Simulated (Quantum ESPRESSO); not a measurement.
# NiO2 (P-3m1) in Quantum ESPRESSO: reference runs

Aim: a first look at NiO2 with PBE, on the cell as given and on a disturbed one.

Everything below comes from runs of Quantum ESPRESSO 7.5. Logs are shortened: lines on timing, memory, paths and dates and some standing lists are left out, and cuts for length are marked.

### 1 Starting point

Symmetry: P-3m1, No. 164, trigonal system. Conventional cell: a = 2.799 Å, b = 2.799 Å, c = 4.618 Å, α = 90.00°, β = 90.00°, γ = 120.00°. Around Ni (site symmetry -3m) lie 6 O at 1.88 Å. O (site symmetry 3m) is surrounded by 3 Ni at 1.88 Å.

The cell comes from a database or a generator and needn't be the stable form of this composition.

### 2 Single point, PBE, collinear spin, ferromagnetic start

pw.in reads:

```
&CONTROL
  calculation = 'scf'
  prefix = 'pwscf'
  outdir = './tmp'
  pseudo_dir = './pseudo'
  tprnfor = .true.
  tstress = .true.
  disk_io = 'nowf'
/
&SYSTEM
  ibrav = 0
  nat = 3
  ntyp = 2
  ecutwfc = 55
  ecutrho = 440
  nbnd = 25
  occupations = 'smearing'
  smearing = 'fd'
  degauss = 0.00367493
  nspin = 2
  starting_magnetization(1) = 0.0556
  starting_magnetization(2) = 0
/
&ELECTRONS
  conv_thr = 6d-10
  electron_maxstep = 120
  mixing_beta = 0.3
/
ATOMIC_SPECIES
Ni    58.6934 ni_pbe_v1.4.uspp.F.UPF
O     15.9990 O.pbe-n-kjpaw_psl.0.1.UPF
CELL_PARAMETERS angstrom
   2.7987818650    0.0000000000    0.0000000000
  -1.3993909325    2.4238161948    0.0000000000
   0.0000000000    0.0000000000    4.6182730000
ATOMIC_POSITIONS crystal
Ni     0.0000000000    0.0000000000    0.5000000000
O      0.3333333333    0.6666666667    0.2939610000
O      0.6666666667    0.3333333333    0.7060390000
K_POINTS automatic
11 11 6 0 0 0
```

Potentials or basis: SSSP 1.3 efficiency PBE.

Launch:

```
$ OMP_NUM_THREADS=2 pw.x -in pw.in > pw.out
```

pw.out:

```text
This program is part of the open-source Quantum ESPRESSO suite
     for quantum simulation of materials; please cite
         "P. Giannozzi et al., J. Phys.:Condens. Matter 21 395502 (2009);
         "P. Giannozzi et al., J. Phys.:Condens. Matter 29 465901 (2017);
         "P. Giannozzi et al., J. Chem. Phys. 152 154105 (2020);
     in publications or presentations arising from this work. More details at

     file O.pbe-n-kjpaw_psl.0.1.UPF: wavefunction(s)  2P renormalized
     Message from routine setup:
     using ibrav=0 with symmetry is DISCOURAGED, use correct ibrav instead

     G-vector sticks info
     --------------------
     sticks:   dense  smooth     PW     G-vecs:    dense   smooth      PW
     Sum         847     421    127                32957    11621    1973

     Using Slab Decomposition

     bravais-lattice index     =            0
     lattice parameter (alat)  =       5.2889  a.u.
     unit-cell volume          =     211.4194 (a.u.)^3
     number of atoms/cell      =            3
     number of atomic types    =            2
     number of electrons       =        30.00
     number of Kohn-Sham states=           25
     kinetic-energy cutoff     =      55.0000  Ry
     charge density cutoff     =     440.0000  Ry
     scf convergence threshold =      6.0E-10
     mixing beta               =       0.3000
     number of iterations used =            8  plain     mixing
     Exchange-correlation= SLA  PW   PBX  PBC
                           (   1   4   3   4   0   0   0)

     celldm(1)=   5.288931  celldm(2)=   0.000000  celldm(3)=   0.000000
     celldm(4)=   0.000000  celldm(5)=   0.000000  celldm(6)=   0.000000

     crystal axes: (cart. coord. in units of alat)
               a(1) = (   1.000000   0.000000   0.000000 )
               a(2) = (  -0.500000   0.866025   0.000000 )
               a(3) = (   0.000000   0.000000   1.650101 )

     reciprocal axes: (cart. coord. in units 2 pi/alat)
               b(1) = (  1.000000  0.577350 -0.000000 )
               b(2) = (  0.000000  1.154701  0.000000 )
               b(3) = (  0.000000 -0.000000  0.606023 )

     PseudoPot. # 1 for Ni read from file:
     ni_pbe_v1.4.uspp.F.UPF
     Pseudo is Ultrasoft + core correction, Zval = 18.0
     Generated by new atomic code, or converted to UPF format
     Using radial grid of  865 points,  6 beta functions with:
                l(1) =   0
                l(2) =   0
                l(3) =   1
                l(4) =   1
                l(5) =   2
                l(6) =   2
     Q(r) pseudized with 10 coefficients,  rinner =    0.980   0.980   0.980
                                                       0.980   0.980

     PseudoPot. # 2 for O  read from file:
     O.pbe-n-kjpaw_psl.0.1.UPF
     Pseudo is Projector augmented-wave + core cor, Zval =  6.0
     Generated using "atomic" code by A. Dal Corso  v.5.0.99 svn rev. 10869
     Shape of augmentation charge: BESSEL
     Using radial grid of 1095 points,  4 beta functions with:
                l(1) =   0
                l(2) =   0
                l(3) =   1
                l(4) =   1
     Q(r) pseudized with 0 coefficients

     atomic species   valence    mass     pseudopotential
     Ni               18.00    58.69340     Ni( 1.00)
     O                 6.00    15.99900     O ( 1.00)

     Starting magnetic structure
     atomic species   magnetization
     Ni              0.056
     O               0.000

     12 Sym. Ops., with inversion, found

   Cartesian axes

     site n.     atom                  positions (alat units)
         1        Ni     tau(   1) = (   0.0000000   0.0000000   0.8250505  )
         2        O      tau(   2) = (  -0.0000000   0.5773503   0.4850654  )
         3        O      tau(   3) = (   0.5000000   0.2886751   1.1650357  )

     number of k points=    84  Fermi-Dirac smearing, width (Ry)=  0.0037
                       cart. coord. in units 2pi/alat
        k(    1) = (   0.0000000   0.0000000   0.0000000), wk =   0.0013774
        k(    2) = (   0.0000000   0.0000000   0.1010039), wk =   0.0027548
        k(    3) = (   0.0000000   0.0000000   0.2020078), wk =   0.0027548
        k(    4) = (   0.0000000   0.0000000  -0.3030117), wk =   0.0013774
        k(    5) = (   0.0000000   0.1049728   0.0000000), wk =   0.0082645
        k(    6) = (   0.0000000   0.1049728   0.1010039), wk =   0.0082645
[... 76 lines left out ...]
        k(   83) = (  -0.1818182   0.5248639  -0.1010039), wk =   0.0165289
        k(   84) = (  -0.1818182   0.5248639  -0.2020078), wk =   0.0165289

     Dense  grid:    32957 G-vectors     FFT dimensions: (  36,  36,  60)

     Smooth grid:    11621 G-vectors     FFT dimensions: (  25,  25,  45)

     Check: negative core charge=   -0.000008
     Generating pointlists ...
     new r_m :   0.2764 (alat units)  1.4618 (a.u.) for type    1
     new r_m :   0.2764 (alat units)  1.4618 (a.u.) for type    2

     Initial potential from superposition of free atoms

     starting charge      28.0000, renormalised to      30.0000
     Starting wfcs are   21 randomized atomic wfcs +    4 random wfcs

     Self-consistent Calculation

     iteration #  1     ecut=    55.00 Ry     beta= 0.30
     Davidson diagonalization with overlap
     ethr =  1.00E-02,  avg # of iterations =  5.7

     total energy              =    -415.37970594 Ry
     estimated scf accuracy    <      32.42156144 Ry

     total magnetization       =     0.41 Bohr mag/cell
     absolute magnetization    =     0.46 Bohr mag/cell

     iteration #  2     ecut=    55.00 Ry     beta= 0.30
     Davidson diagonalization with overlap
     ethr =  1.00E-02,  avg # of iterations =  3.0

     total energy              =    -425.54064097 Ry
     estimated scf accuracy    <      17.69910348 Ry

     total magnetization       =     0.03 Bohr mag/cell
     absolute magnetization    =     0.04 Bohr mag/cell

     iteration #  3     ecut=    55.00 Ry     beta= 0.30
     Davidson diagonalization with overlap
     ethr =  1.00E-02,  avg # of iterations =  2.0

     total energy              =    -426.08419688 Ry
     estimated scf accuracy    <       1.75390765 Ry

     total magnetization       =     0.02 Bohr mag/cell
     absolute magnetization    =     0.20 Bohr mag/cell

     iteration #  4     ecut=    55.00 Ry     beta= 0.30
     Davidson diagonalization with overlap
     ethr =  5.85E-03,  avg # of iterations =  1.2

     total energy              =    -426.39569379 Ry
     estimated scf accuracy    <       1.03819875 Ry

     total magnetization       =     0.00 Bohr mag/cell
     absolute magnetization    =     0.16 Bohr mag/cell

     iteration #  5     ecut=    55.00 Ry     beta= 0.30
     Davidson diagonalization with overlap
     ethr =  3.46E-03,  avg # of iterations =  1.0

     total energy              =    -426.47187427 Ry
     estimated scf accuracy    <       0.04068182 Ry

     total magnetization       =     0.00 Bohr mag/cell
     absolute magnetization    =     0.19 Bohr mag/cell

     iteration #  6     ecut=    55.00 Ry     beta= 0.30
     Davidson diagonalization with overlap
     ethr =  1.36E-04,  avg # of iterations =  2.3

     total energy              =    -426.44480777 Ry
     estimated scf accuracy    <       0.17093807 Ry

     total magnetization       =     0.00 Bohr mag/cell
     absolute magnetization    =     0.12 Bohr mag/cell

     iteration #  7     ecut=    55.00 Ry     beta= 0.30
     Davidson diagonalization with overlap
     ethr =  1.36E-04,  avg # of iterations =  2.0

     total energy              =    -426.47260158 Ry
     estimated scf accuracy    <       0.06278169 Ry

     total magnetization       =     0.00 Bohr mag/cell
     absolute magnetization    =     0.09 Bohr mag/cell

     iteration #  8     ecut=    55.00 Ry     beta= 0.30
     Davidson diagonalization with overlap
     ethr =  1.36E-04,  avg # of iterations =  1.0

     total energy              =    -426.47916426 Ry
     estimated scf accuracy    <       0.00040031 Ry

     total magnetization       =     0.00 Bohr mag/cell
     absolute magnetization    =     0.04 Bohr mag/cell

     iteration #  9     ecut=    55.00 Ry     beta= 0.30
     Davidson diagonalization with overlap
     ethr =  1.33E-06,  avg # of iterations =  2.9

     total energy              =    -426.47899520 Ry
     estimated scf accuracy    <       0.00227534 Ry

     total magnetization       =     0.00 Bohr mag/cell
     absolute magnetization    =     0.03 Bohr mag/cell

     iteration # 10     ecut=    55.00 Ry     beta= 0.30
     Davidson diagonalization with overlap
     ethr =  1.33E-06,  avg # of iterations =  1.4

     total energy              =    -426.47905681 Ry
     estimated scf accuracy    <       0.00023864 Ry

     total magnetization       =     0.00 Bohr mag/cell
     absolute magnetization    =     0.01 Bohr mag/cell

     iteration # 11     ecut=    55.00 Ry     beta= 0.30
     Davidson diagonalization with overlap
     ethr =  7.95E-07,  avg # of iterations =  1.0

     total energy              =    -426.47908548 Ry
     estimated scf accuracy    <       0.00000762 Ry

     total magnetization       =     0.00 Bohr mag/cell
     absolute magnetization    =     0.01 Bohr mag/cell

     iteration # 12     ecut=    55.00 Ry     beta= 0.30
     Davidson diagonalization with overlap
     ethr =  2.54E-08,  avg # of iterations =  2.0

     total energy              =    -426.47908666 Ry
     estimated scf accuracy    <       0.00000239 Ry

     total magnetization       =    -0.00 Bohr mag/cell
     absolute magnetization    =     0.00 Bohr mag/cell

     iteration # 13     ecut=    55.00 Ry     beta= 0.30
     Davidson diagonalization with overlap
     ethr =  7.98E-09,  avg # of iterations =  1.0

     total energy              =    -426.47908691 Ry
     estimated scf accuracy    <       0.00000020 Ry

     total magnetization       =    -0.00 Bohr mag/cell
     absolute magnetization    =     0.00 Bohr mag/cell

     iteration # 14     ecut=    55.00 Ry     beta= 0.30
     Davidson diagonalization with overlap
     ethr =  6.72E-10,  avg # of iterations =  1.5

     total energy              =    -426.47908701 Ry
     estimated scf accuracy    <       0.00000001 Ry

     total magnetization       =    -0.00 Bohr mag/cell
     absolute magnetization    =     0.00 Bohr mag/cell

     iteration # 15     ecut=    55.00 Ry     beta= 0.30
     Davidson diagonalization with overlap
     ethr =  3.62E-11,  avg # of iterations =  1.9

     total energy              =    -426.47908704 Ry
     estimated scf accuracy    <          3.8E-09 Ry

     total magnetization       =    -0.00 Bohr mag/cell
     absolute magnetization    =     0.00 Bohr mag/cell

     iteration # 16     ecut=    55.00 Ry     beta= 0.30
     Davidson diagonalization with overlap
     ethr =  1.28E-11,  avg # of iterations =  1.5

     total energy              =    -426.47908705 Ry
     estimated scf accuracy    <          7.4E-10 Ry

     total magnetization       =    -0.00 Bohr mag/cell
     absolute magnetization    =     0.00 Bohr mag/cell

     iteration # 17     ecut=    55.00 Ry     beta= 0.30
     Davidson diagonalization with overlap
     ethr =  2.48E-12,  avg # of iterations =  2.0

     Magnetic moment per site  (integrated on atomic sphere of radius R)
     atom   1 (R=0.276)  charge= 15.0785  magn=  0.0000
     atom   2 (R=0.276)  charge=  5.0991  magn= -0.0000
     atom   3 (R=0.276)  charge=  5.0991  magn= -0.0000

     End of self-consistent calculation

     Number of k-points >= 100: set verbosity='high' to print the bands.

     the Fermi energy is     7.6687 ev

!    total energy              =    -426.47908707 Ry
     estimated scf accuracy    <          3.3E-11 Ry
     smearing contrib. (-TS)   =      -0.00000021 Ry
     internal energy E=F+TS    =    -426.47908685 Ry

     The total energy is F=E-TS. E is the sum of the following terms:
     one-electron contribution =    -353.05187338 Ry
     hartree contribution      =     189.38102489 Ry
     xc contribution           =     -50.12458178 Ry
     ewald contribution        =    -193.62001996 Ry
     one-center paw contrib.   =     -19.06363662 Ry

     total magnetization       =    -0.00 Bohr mag/cell
     absolute magnetization    =     0.00 Bohr mag/cell

     convergence has been achieved in  17 iterations

     Forces acting on atoms (cartesian axes, Ry/au):

     atom    1 type  1   force =     0.00000000   -0.00000000    0.00000000
     atom    2 type  2   force =    -0.00000000   -0.00000000    0.00053270
     atom    3 type  2   force =     0.00000000   -0.00000000   -0.00053270

     Total force =     0.000753     Total SCF correction =     0.000007

     Computing stress (Cartesian axis) and pressure

          total   stress  (Ry/bohr**3)                   (kbar)     P=       29.91
   0.00025962  -0.00000000  -0.00000000           38.19       -0.00       -0.00
  -0.00000000   0.00025962  -0.00000000           -0.00       38.19       -0.00
  -0.00000000  -0.00000000   0.00009064           -0.00       -0.00       13.33

=------------------------------------------------------------------------------=
   JOB DONE.
=------------------------------------------------------------------------------=
```

Run time: 5.7 min. Hardware: 2 threads of Arm Neoverse N1, shared host; peak memory 0.25 GiB.

Results:

```
Free energy                                           : -5802.5436 eV
Pressure                                              : 3.0 GPa
Largest force                                         : 0.014 eV/Å
Band gap on the k mesh                                : 0.98 eV, indirect (least direct gap 1.23 eV)
Net moment                                            : 0.00 μB per cell
Absolute moment                                       : 0.00 μB per cell
Valence electrons inside the program's atomic spheres : Ni 15.08; O 5.10
```

Forces in eV/Å, atoms in the order of the input:
```
Ni   0.000  0.000  0.000
O    0.000  0.000  0.014
O    0.000  0.000 -0.014
```

Caveat: an odd mesh through Γ misses points on the zone boundary, where band edges often lie.

### 3 Single point, PBE, collinear spin, ferromagnetic start (atoms moved at random, drawn with an rms of 0.05 Å)

pw.in: that of step 2 with these lines changed.

```diff
@@ -36,5 +36,5 @@
 ATOMIC_POSITIONS crystal
-Ni     0.0000000000    0.0000000000    0.5000000000
-O      0.3333333333    0.6666666667    0.2939610000
-O      0.6666666667    0.3333333333    0.7060390000
+Ni     0.0205120000    0.0253300000    0.4928640000
+O      0.3270910000    0.6781210000    0.2919430000
+O      0.6816100000    0.3323840000    0.7119440000
 K_POINTS automatic
```

Potentials or basis: SSSP 1.3 efficiency PBE.

Launch:

```
$ OMP_NUM_THREADS=2 pw.x -in pw.in > pw.out
```

pw.out:

```text
This program is part of the open-source Quantum ESPRESSO suite
     for quantum simulation of materials; please cite
         "P. Giannozzi et al., J. Phys.:Condens. Matter 21 395502 (2009);
         "P. Giannozzi et al., J. Phys.:Condens. Matter 29 465901 (2017);
         "P. Giannozzi et al., J. Chem. Phys. 152 154105 (2020);
     in publications or presentations arising from this work. More details at

     file O.pbe-n-kjpaw_psl.0.1.UPF: wavefunction(s)  2P renormalized

     G-vector sticks info
     --------------------
     sticks:   dense  smooth     PW     G-vecs:    dense   smooth      PW
     Sum         847     421    127                32957    11621    1973

     Using Slab Decomposition

     bravais-lattice index     =            0
     lattice parameter (alat)  =       5.2889  a.u.
     unit-cell volume          =     211.4194 (a.u.)^3
     number of atoms/cell      =            3
     number of atomic types    =            2
     number of electrons       =        30.00
     number of Kohn-Sham states=           25
     kinetic-energy cutoff     =      55.0000  Ry
     charge density cutoff     =     440.0000  Ry
     scf convergence threshold =      6.0E-10
     mixing beta               =       0.3000
     number of iterations used =            8  plain     mixing
     Exchange-correlation= SLA  PW   PBX  PBC
                           (   1   4   3   4   0   0   0)

[... 61 lines left out ...]
     Dense  grid:    32957 G-vectors     FFT dimensions: (  36,  36,  60)

     Smooth grid:    11621 G-vectors     FFT dimensions: (  25,  25,  45)

     Check: negative core charge=   -0.000008
     Generating pointlists ...
     new r_m :   0.2705 (alat units)  1.4305 (a.u.) for type    1
     new r_m :   0.2705 (alat units)  1.4305 (a.u.) for type    2

     Initial potential from superposition of free atoms

     starting charge      28.0000, renormalised to      30.0000
     Starting wfcs are   21 randomized atomic wfcs +    4 random wfcs

     Self-consistent Calculation

     iteration #  1     ecut=    55.00 Ry     beta= 0.30
     Davidson diagonalization with overlap
     ethr =  1.00E-02,  avg # of iterations =  5.7

     total energy              =    -415.43548881 Ry
     estimated scf accuracy    <      32.23745177 Ry
[... 154 lines left out ...]
     iteration # 17     ecut=    55.00 Ry     beta= 0.30
     Davidson diagonalization with overlap
     ethr =  2.75E-12,  avg # of iterations =  2.0

     Magnetic moment per site  (integrated on atomic sphere of radius R)
     atom   1 (R=0.270)  charge= 14.9525  magn=  0.0000
     atom   2 (R=0.270)  charge=  5.0065  magn=  0.0000
     atom   3 (R=0.270)  charge=  4.9680  magn= -0.0000

     End of self-consistent calculation

     Number of k-points >= 100: set verbosity='high' to print the bands.

     the Fermi energy is     7.6398 ev

!    total energy              =    -426.47283141 Ry
     estimated scf accuracy    <          2.4E-10 Ry
     smearing contrib. (-TS)   =      -0.00000037 Ry
     internal energy E=F+TS    =    -426.47283104 Ry

     The total energy is F=E-TS. E is the sum of the following terms:
     one-electron contribution =    -349.89113423 Ry
     hartree contribution      =     187.81935463 Ry
     xc contribution           =     -50.10531310 Ry
     ewald contribution        =    -195.23056952 Ry
     one-center paw contrib.   =     -19.06516881 Ry

     total magnetization       =    -0.00 Bohr mag/cell
     absolute magnetization    =     0.00 Bohr mag/cell

     convergence has been achieved in  17 iterations

     Forces acting on atoms (cartesian axes, Ry/au):

     atom    1 type  1   force =    -0.01700747   -0.04059204    0.04972629
     atom    2 type  2   force =     0.02862266    0.01526945   -0.01503767
     atom    3 type  2   force =    -0.01161520    0.02532259   -0.03468861

     Total force =     0.087565     Total SCF correction =     0.000031

     Computing stress (Cartesian axis) and pressure

          total   stress  (Ry/bohr**3)                   (kbar)     P=       15.22
   0.00020987  -0.00013002  -0.00033801           30.87      -19.13      -49.72
  -0.00013002   0.00017940   0.00010042          -19.13       26.39       14.77
  -0.00033801   0.00010042  -0.00007887          -49.72       14.77      -11.60

=------------------------------------------------------------------------------=
   JOB DONE.
=------------------------------------------------------------------------------=
```

Run time: 23 min. Hardware: 2 threads of Arm Neoverse N1, shared host; peak memory 0.56 GiB.

What came out:

```yaml
Free_energy: -5802.4585 eV
Pressure: 1.5 GPa
Largest_force: 1.707 eV/Å
Band_gap_on_the_k_mesh: 0.87 eV, indirect (least direct gap 1.13 eV)
Net_moment: 0.00 μB per cell
Absolute_moment: 0.00 μB per cell
Valence_electrons_inside_the_program's_atomic_spheres: Ni 14.95; O 5.01, 4.97
```

Forces in eV/Å, atoms in the order of the input:
```
Ni  -0.437 -1.044  1.279
O    0.736  0.393 -0.387
O   -0.299  0.651 -0.892
```

Caveat: an odd mesh through Γ misses points on the zone boundary, where band edges often lie.
